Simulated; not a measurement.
# YPt3 (Pm-3m): reference runs

Aim: a first look at YPt3 with PBE, on the cell as given and on a disturbed one.

All numbers are computed with an electronic-structure code; they aren't measurements. Logs are shortened: lines on timing, memory, paths and dates and some standing lists are left out, and cuts for length are marked.

**1. The structure**

Symmetry: Pm-3m, No. 221, cubic system. The conventional cell has a = 4.069 Å, b = 4.069 Å, c = 4.069 Å, α = 90.00°, β = 90.00°, γ = 90.00°. Around Pt (site symmetry 4/mmm) lie 8 Pt at 2.88 Å and 4 Y at 2.88 Å. Y (site symmetry m-3m) is surrounded by 12 Pt at 2.88 Å.

**2. Single point, PBE**

File input.yaml:

```yaml
crystal:
  lattice:
    - [4.069, 0.0, 0.0]
    - [0.0, 4.069, 0.0]
    - [0.0, 0.0, 4.069]
  atoms:
    - { symbol: Pt, position: [0.5, 0.5, 0.0] }
    - { symbol: Pt, position: [0.5, 0.0, 0.5] }
    - { symbol: Pt, position: [0.0, 0.5, 0.5] }
    - { symbol: "Y", position: [0.0, 0.0, 0.0] }
hamiltonian:
  xc: pbe
  pseudopotentials: { kind: paw }
kpoints:
  mp_grid: { grid: [7, 7, 7] }
scf:
  occupations: { method: fermi_dirac, width: 0.05 }
output:
  forces: true
  stress: true
  eigenvalues: true
```

Potentials or basis: built-in PAW.

Started as:

```sh
$ dft run input.yaml --threads 2 --pin off --max-ram 5120MiB --backend cpu --events-out ev --progress --plain --runs-dir out
```

What it wrote:

```text
Warning: RAYON_NUM_THREADS=2 ignored (pool sized by the plan → 2); use --threads N
Engine: dft, aarch64-unknown-linux-gnu
Pseudopotentials: kind: paw
Pseudopotential: Pt, paw, valence charge 18, recommended cutoff 420 eV (normal), Pt.paw
Pseudopotential: Y, paw, valence charge 11, recommended cutoff 420 eV (normal), Y.paw
Functional definition: PBE
  parameter kappa = 0.804
  parameter beta = 0.06672455060314922
  exchange = pbe_x(kappa = kappa, mu = beta*pi^2/3)
  correlation = pbe_c(beta = beta)
Crystal: 4 atoms, lattice volume = 67.369 Å³
Basis set: ecut = 420 eV, 1357 PW (Γ), exchange–correlation on 60×60×60 points (8 copies of the dense FFT grid, shifted against one another)
Bands: 39, of which v1, the nominal top of the filled ones, is band 33 counted from 1 (32 counted from 0)
Symmetry: 48 space group operations
Space group: Pm-3m (ITA 221), of the structure as read, at distance tolerance 4.1e-5 Å
k-points: 20 of 343
Non-local potential: Pt, projectors of the file, l = 0: 3, l = 1: 2, l = 2: 2, l = 3: 1
Non-local potential: Y, projectors of the file, l = 0: 3, l = 1: 2, l = 2: 2, l = 3: 1
PAW form: soft (Blöchl's): semilocal exchange-correlation on the pseudo side does not see the compensation charge
PAW one-centre angular grid: Pt, 590 points (default); XC on 64 Gauss nodes
PAW one-centre angular grid: Y, 590 points (default); XC on 64 Gauss nodes
Initial density: superposition of atomic densities (neutral atoms: chi_scale 0, normalization atom), corrected by the library's trained network
Initial wavefunctions: pseudopotential atomic-orbital guess
Functional: x = pbe(κ = 0.804, μ = 0.2195149727645171), c = pbe(β = 0.06672455060314922)
SCF iter   1: F=—  HF=-41421.589618 eV  |F-HF|=—  |Δ(HF+E_count)|=         —  Δρ=2.27e-3  dr2=1.90e-3  ethr=1.77e-3  ⟨swp⟩=5.8  Hψ=2602  notcnv=0
preconditioner: auto → Kerker (q_TF=auto, 2.712 Å⁻¹)  [metal: Δε(μ)=0.033 eV  Ē_g=9.631 eV  σ=0.050 eV  W_gap=0.16  n_scr=26 (ndim 8)  ℏωp=28.3 eV  f_vac=0.000  D(μ)=4.33/eV (n_scr^D=32)]
SCF iter   2: F=—  HF=-41421.593055 eV  |F-HF|=—  |Δ(HF+E_count)|=   3.44e-3  Δρ=1.35e-3  dr2=9.13e-4  ethr=2.92e-6  ⟨swp⟩=3.4  Hψ=1819  notcnv=0
SCF iter   3: F=—  HF=-41421.593231 eV  |F-HF|=—  |Δ(HF+E_count)|=   1.76e-4  Δρ=2.73e-4  dr2=3.65e-5  ethr=1.40e-6  ⟨swp⟩=2.0  Hψ=1076  notcnv=0
SCF iter   4: F=—  HF=-41421.593227 eV  |F-HF|=—  |Δ(HF+E_count)|=   4.00e-6  Δρ=7.91e-5  dr2=1.15e-5  ethr=5.61e-8  ⟨swp⟩=2.1  Hψ=1107  notcnv=0
SCF iter   5: F=—  HF=-41421.593224 eV  |F-HF|=—  |Δ(HF+E_count)|=   2.52e-6  Δρ=2.76e-5  dr2=7.55e-7  ethr=1.76e-8  ⟨swp⟩=2.0  Hψ=1048  notcnv=0
SCF iter   6: F=-41421.593224 eV  HF=-41421.593224 eV  |F-HF|=7.28e-9  |Δ(HF+E_count)|=   7.12e-8  Δρ=6.78e-6  dr2=2.51e-8  ethr=1.54e-10  ⟨swp⟩=5.6  Hψ=2875  notcnv=0
SCF 1 converged in 6 iterations: F = -41421.593224 eV  dr2 = 2.51e-8
SCF converged after 6 iterations
Free energy (F): -41421.593224 eV
Harris-Foulkes:  -41421.593224 eV  (|F-HF|=7.28e-9)
Internal energy: -41421.559305 eV  (E = F + TS)
E sigma→0 (E₀):  -41421.576265 eV
Entropy (-TS):   -0.033919 eV (-8.480 meV/atom)
Fermi energy:    19.969481 eV
--- Per-component energies (eV) ---
  E_band       = -542.944820
  E_kinetic    = 2228.194936
  E_local      = -5477.274627  (includes V_loc(G=0)·N_el)
  E_nonlocal   = 648.609286
  E_hartree    = 2046.447151
  E_xc         = -963.748757
  E_vxc        = -1114.301470  (∫ρ·V_xc dr)
  E_paw        = -31188.227186  (= ΣΔE_a)
  E_vpaw       = -921.073080  (= ΣTr[D̂ρ^β])
  E_aug_tail   = 0.000636  (compensation charges beyond the density's cutoff)
  E_ewald      = -8715.560745
  E_smearing   = -0.033919  (= −TS)
  E_closure    = -0.000000  (closes the sum)
  Σ components = -41421.593224   (vs F -41421.593224, Δ=0.00e0)
--- Forces (eV/Å), atoms counted from 1 ---
  atom   1  Pt     0.00000000    -0.00000000     0.00000000
  atom   2  Pt     0.00000000    -0.00000000     0.00000000
  atom   3  Pt     0.00000000     0.00000000     0.00000000
  atom   4  Y      0.00000000    -0.00000000    -0.00000000
  max |Σ_I F_I| component: 1.60e-28 eV/Å
--- Stress (GPa, compression-positive) ---
        7.418140       0.000000      -0.000000
        0.000000       7.418140       0.000000
        0.000000       0.000000       7.418140
  P = ⅓ Tr σ = 7.4181 GPa (74.181 kbar)
--- Band table (eV; the first three rows and the last of 20) ---
  k-point 0: bands = ["-78.0334", "-78.0141", "-78.0141", "-32.3671", "-32.3671", "-32.3671", "-32.2376", "-32.2376", "-32.2376", "-32.1534", "-32.1534", "-32.1534", "-21.2736", "-1.3902", "-1.3902", "-1.3902", "11.6357", "14.2186", "14.2186", "14.4418", "14.6834", "14.6834", "14.6834", "17.3777", "17.3777", "17.3777", "18.9984", "18.9984", "19.8955", "20.3805", "20.3805", "20.3805", "22.8814", "22.8814", "22.8814", "24.0603", "24.0603", "26.7370", "26.7370"]
  k-point 1: bands = ["-78.0325", "-78.0149", "-78.0141", "-32.3611", "-32.3611", "-32.3572", "-32.2393", "-32.2393", "-32.2380", "-32.1645", "-32.1577", "-32.1577", "-21.2710", "-1.4279", "-1.3954", "-1.3954", "11.9060", "14.3614", "14.4231", "14.5964", "14.7727", "14.8485", "14.8485", "17.2394", "17.4711", "17.4711", "18.8203", "19.0099", "19.6932", "19.6938", "19.6938", "20.3811", "21.3321", "23.1388", "23.1388", "23.9759", "24.7340", "26.6647", "26.6647"]
  k-point 2: bands = ["-78.0302", "-78.0172", "-78.0141", "-32.3458", "-32.3458", "-32.3292", "-32.2446", "-32.2446", "-32.2389", "-32.1952", "-32.1678", "-32.1678", "-21.2654", "-1.5111", "-1.4069", "-1.4069", "12.6577", "14.6687", "14.9853", "15.0035", "15.0167", "15.3312", "15.3312", "16.8872", "17.6524", "17.6524", "18.3462", "18.5391", "18.5391", "18.8842", "19.2562", "19.2784", "20.3824", "22.8743", "22.8743", "23.7377", "24.7602", "26.5352", "26.6220"]
  k-point 19: bands = ["-78.0211", "-78.0202", "-78.0202", "-32.4224", "-32.3426", "-32.3416", "-32.3416", "-32.1728", "-32.1728", "-32.1670", "-32.1636", "-32.1636", "-21.2583", "-1.4853", "-1.4746", "-1.4746", "13.9307", "14.0584", "14.0584", "15.0153", "16.5547", "16.5547", "16.7244", "17.2339", "17.4524", "17.4524", "17.8807", "17.8807", "19.0760", "19.3727", "19.3727", "19.9804", "20.9259", "21.6731", "21.6731", "22.7600", "22.7600", "23.6080", "26.2043"]
```

It took 1.6 s on 2 threads of Arm Neoverse V1, shared host; peak memory 0.35 GiB.

Results:

```
Free energy            : -41421.5932 eV
Pressure               : 7.4 GPa
Band gap on the k mesh : none (metal or under the smearing width)
```

Levels at points of the mesh, in eV from the Fermi level:
| k point | band 28 | band 29 | band 30 | band 31 | band 32 | band 33 | band 34 | band 35 | band 36 | band 37 |
| --- | --- | --- | --- | --- | --- | --- | --- | --- | --- | --- |
| (0.00, 0.00, 0.00) | -0.97 | -0.07 | 0.41 | 0.41 | 0.41 | 2.91 | 2.91 | 2.91 | 4.09 | 4.09 |

Spin-orbit coupling is left out, which matters for the levels of Pt.

**3. Single point, PBE (atoms moved at random, drawn with an rms of 0.05 Å)**

File input.yaml:

```yaml
crystal:
  lattice:
    - [4.069, 0.0, 0.0]
    - [0.0, 4.069, 0.0]
    - [0.0, 0.0, 4.069]
  atoms:
    - { symbol: Pt, position: [0.509606, 0.509792, 0.003327] }
    - { symbol: Pt, position: [0.50027, 0.002932, 0.511145] }
    - { symbol: Pt, position: [-0.004292, 0.496371, 0.492226] }
    - { symbol: "Y", position: [0.004182, 0.001179, 0.000496] }
hamiltonian:
  xc: pbe
  pseudopotentials: { kind: paw }
kpoints:
  mp_grid: { grid: [7, 7, 7] }
scf:
  occupations: { method: fermi_dirac, width: 0.05 }
output:
  forces: true
  stress: true
  eigenvalues: true
  write_density: true
  write_potential: true
  elf: true
  volumetric_format: npy
```

Potentials or basis: built-in PAW.

Started as:

```sh
$ dft run input.yaml --threads 2 --pin off --max-ram 5120MiB --backend cpu --events-out ev --progress --plain --runs-dir out
```

What it wrote:

```text
Warning: RAYON_NUM_THREADS=2 ignored (pool sized by the plan → 2); use --threads N
[... 9 set-up lines as earlier in the session ...]
Crystal: 4 atoms, lattice volume = 67.369 Å³
Basis set: ecut = 420 eV, 1357 PW (Γ), exchange–correlation on 60×60×60 points (8 copies of the dense FFT grid, shifted against one another)
Bands: 39, of which v1, the nominal top of the filled ones, is band 33 counted from 1 (32 counted from 0)
Symmetry: 1 space group operations
Space group: P1 (ITA 1), of the structure as read, at distance tolerance 4.1e-5 Å
k-points: 172 of 343 (time reversal used)
[... 8 set-up lines as earlier in the session ...]
SCF iter   1: F=—  HF=-41421.554413 eV  |F-HF|=—  |Δ(HF+E_count)|=         —  Δρ=2.30e-3  dr2=1.74e-3  ethr=1.77e-3  ⟨swp⟩=5.9  Hψ=22682  notcnv=0
preconditioner: auto → Kerker (q_TF=auto, 2.712 Å⁻¹)  [metal: Δε(μ)=0.005 eV  Ē_g=9.637 eV  σ=0.050 eV  W_gap=0.02  n_scr=26 (ndim 8)  ℏωp=28.3 eV  f_vac=0.000  D(μ)=4.24/eV (n_scr^D=32)]
SCF iter   2: F=—  HF=-41421.557802 eV  |F-HF|=—  |Δ(HF+E_count)|=   3.39e-3  Δρ=1.38e-3  dr2=8.69e-4  ethr=2.68e-6  ⟨swp⟩=3.5  Hψ=15665  notcnv=0
SCF iter   3: F=—  HF=-41421.558001 eV  |F-HF|=—  |Δ(HF+E_count)|=   1.99e-4  Δρ=2.90e-4  dr2=3.84e-5  ethr=1.34e-6  ⟨swp⟩=2.1  Hψ=9613  notcnv=0
SCF iter   4: F=—  HF=-41421.558004 eV  |F-HF|=—  |Δ(HF+E_count)|=   3.23e-6  Δρ=7.69e-5  dr2=1.10e-5  ethr=5.90e-8  ⟨swp⟩=2.2  Hψ=9619  notcnv=0
SCF iter   5: F=—  HF=-41421.558002 eV  |F-HF|=—  |Δ(HF+E_count)|=   2.47e-6  Δρ=2.96e-5  dr2=9.43e-7  ethr=1.69e-8  ⟨swp⟩=2.0  Hψ=9179  notcnv=0
SCF iter   6: F=-41421.558002 eV  HF=-41421.558002 eV  |F-HF|=2.54e-8  |Δ(HF+E_count)|=   1.27e-7  Δρ=8.80e-6  dr2=4.89e-8  ethr=1.54e-10  ⟨swp⟩=9.0  Hψ=43633  notcnv=0
SCF 1 converged in 6 iterations: F = -41421.558002 eV  dr2 = 4.89e-8
SCF converged after 6 iterations
Free energy (F): -41421.558002 eV
Harris-Foulkes:  -41421.558002 eV  (|F-HF|=2.54e-8)
Internal energy: -41421.524716 eV  (E = F + TS)
E sigma→0 (E₀):  -41421.541359 eV
Entropy (-TS):   -0.033285 eV (-8.321 meV/atom)
Fermi energy:    19.971510 eV
--- Per-component energies (eV) ---
  E_band       = -542.889480
  E_kinetic    = 2228.439448
  E_local      = -5480.748554  (includes V_loc(G=0)·N_el)
  E_nonlocal   = 648.678207
  E_hartree    = 2048.121563
  E_xc         = -963.799333
  E_vxc        = -1114.368805  (∫ρ·V_xc dr)
  E_paw        = -31188.274798  (= ΣΔE_a)
  E_vpaw       = -921.144924  (= ΣTr[D̂ρ^β])
  E_aug_tail   = 0.000621  (compensation charges beyond the density's cutoff)
  E_ewald      = -8713.941870
  E_smearing   = -0.033285  (= −TS)
  E_closure    = 0.000000  (closes the sum)
  Σ components = -41421.558002   (vs F -41421.558002, Δ=0.00e0)
--- Forces (eV/Å), atoms counted from 1 ---
  atom   1  Pt    -0.39857425    -0.33904032    -0.06353871
  atom   2  Pt     0.01476610     0.00741576    -0.41180916
  atom   3  Pt     0.34591090     0.24848267     0.42418385
  atom   4  Y      0.03787728     0.08313400     0.05116343
  max |Σ_I F_I| component: 2.00e-5 eV/Å
--- Stress (GPa, compression-positive) ---
        7.822137       0.044322       0.150285
        0.044322       7.659847      -0.083873
        0.150285      -0.083873       7.810469
  P = ⅓ Tr σ = 7.7642 GPa (77.642 kbar)
--- Band table (eV; the first three rows and the last of 172) ---
  k-point 0: bands = ["-78.0307", "-78.0119", "-78.0098", "-32.3690", "-32.3645", "-32.3637", "-32.2371", "-32.2351", "-32.2342", "-32.1515", "-32.1505", "-32.1495", "-21.2713", "-1.3903", "-1.3896", "-1.3885", "11.6368", "14.2162", "14.2227", "14.4434", "14.6821", "14.6860", "14.6910", "17.3665", "17.3711", "17.3883", "18.9893", "18.9966", "19.8770", "20.3538", "20.3789", "20.3799", "22.8663", "22.8838", "22.9011", "24.0659", "24.0854", "26.7297", "26.7305"]
  k-point 1: bands = ["-78.0298", "-78.0129", "-78.0097", "-32.3619", "-32.3588", "-32.3548", "-32.2415", "-32.2370", "-32.2321", "-32.1626", "-32.1544", "-32.1537", "-21.2687", "-1.4267", "-1.3954", "-1.3943", "11.9071", "14.3645", "14.4188", "14.5956", "14.7705", "14.8513", "14.8606", "17.2345", "17.4597", "17.4777", "18.8044", "19.0038", "19.6104", "19.6969", "19.7639", "20.3706", "21.3431", "23.1359", "23.1413", "23.9676", "24.7581", "26.6173", "26.6660"]
  k-point 2: bands = ["-78.0273", "-78.0155", "-78.0097", "-32.3458", "-32.3434", "-32.3280", "-32.2500", "-32.2430", "-32.2307", "-32.1926", "-32.1639", "-32.1631", "-21.2631", "-1.5097", "-1.4068", "-1.4058", "12.6591", "14.6706", "14.9706", "15.0016", "15.0164", "15.3371", "15.3452", "16.8780", "17.6363", "17.6560", "18.2838", "18.5303", "18.5932", "18.8578", "19.2559", "19.3315", "20.3735", "22.8721", "22.8775", "23.7286", "24.7801", "26.5271", "26.6208"]
  k-point 171: bands = ["-78.0243", "-78.0157", "-78.0124", "-32.3543", "-32.3045", "-32.2986", "-32.2796", "-32.2569", "-32.2205", "-32.2050", "-32.1760", "-32.1699", "-21.2568", "-1.5577", "-1.4501", "-1.4268", "13.9089", "14.9903", "15.5693", "15.5878", "15.6485", "16.0296", "16.2271", "16.6865", "16.8770", "16.9130", "17.5982", "17.8145", "18.0121", "18.3232", "18.7120", "18.9157", "19.8334", "22.4080", "22.4648", "23.1415", "24.4656", "25.0445", "26.7614"]
```

Wall time 27 s (2 threads of Arm Neoverse V1, shared host); peak memory 0.56 GiB.

What came out:

| Property | Result |
| --- | --- |
| Free energy | -41421.5580 eV |
| Pressure | 7.8 GPa |
| Largest force | 0.601 eV/Å |
| Band gap on the k mesh | none (metal or under the smearing width) |

Forces on the atoms (eV/Å):
```
Pt  -0.399 -0.339 -0.064
Pt   0.015  0.007 -0.412
Pt   0.346  0.248  0.424
Y    0.038  0.083  0.051
```

Stress tensor (GPa, compression positive):
```
 7.82  0.04  0.15
 0.04  7.66 -0.08
 0.15 -0.08  7.81
```

The run has no spin-orbit coupling, so splittings on Pt are missing.
